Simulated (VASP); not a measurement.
# Energy at fixed spin moment: which cutoff (eV) is enough?

VASP 6.6.1, energy at fixed spin moment. Wanted: energies at fixed moments within 2 meV/atom; moment left free within 0.06 muB per cell.

Each entry is the loosest tested value from which on all tighter ones lie within half of the tolerance of the tightest run of that material's series.

| Material | Functional | Energies at fixed moments: cutoff (eV) | Moment left free: cutoff (eV) |
|---|---|---|---|
| Ru (P6_3/mmc) | PBEsol | 350 | ≤ 300 |
| TiNi (P4/mmm) | PBEsol | 360 | ≤ 300 |
| Mn (P6_3/mmc) | PBEsol | 400 | ≤ 300 |
| GaCo (Pm-3m) | PBE | 400 | ≤ 300 |
| Fe (P6_3/mmc) | LDA | 400 | ≤ 300 |
| Co (P-3m1) | PBE | 400 | ≤ 300 |
| AlCo (Pm-3m) | LDA | 400 | ≤ 300 |

A ≤ means that even the loosest run tried was enough; a > means that the value before the tightest run was still off, so the need isn't settled.

In 7 of the 7 materials the energies at fixed moments asks for a tighter value than the moment left free.

Run times: 7 timed runs behind this (inputs of 2 atoms) took 50 min to 1.9 h of wall time each (median 73 min), on 4 MPI ranks of various Intel Xeon processors. The hosts were shared with other jobs, which can slow a run.
